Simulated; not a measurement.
## Structure optimisation: scandium, hcp

Computed with DFT, r2SCAN, plane waves (500 eV) with PAW, scalar-relativistic. The PAW files were generated under PBE, with cores re-solved for the functional.

k-point mesh 11×11×6, Fermi-Dirac smearing 0.1 eV, no spin polarisation. Cell and atoms relax.

Starting structure:

```yaml
crystal:
  lattice:
    - [3.30900, 0.00000, 0.00000]
    - [-1.65450, 2.86568, 0.00000]
    - [0.00000, 0.00000, 5.27330]
  atoms:
    - { symbol: Sc, position: [0.33333, 0.66667, 0.25000] }
    - { symbol: Sc, position: [0.66667, 0.33333, 0.75000] }
```

Problem. What cell does the relaxation end in?

Solution. P6_3/mmc with a = 3.328 Å, c = 5.212 Å (c/a = 1.566); 25.00 Å³ per atom against 25.00 at the start (0.0 %).

Problem. How much energy does the relaxation gain?

Solution. 1.1 meV per atom.

Time and hardware: the r2SCAN relaxation behind this (2 atoms in its input) needed 37 s of wall time on one thread (processor not recorded). The program was a development build.
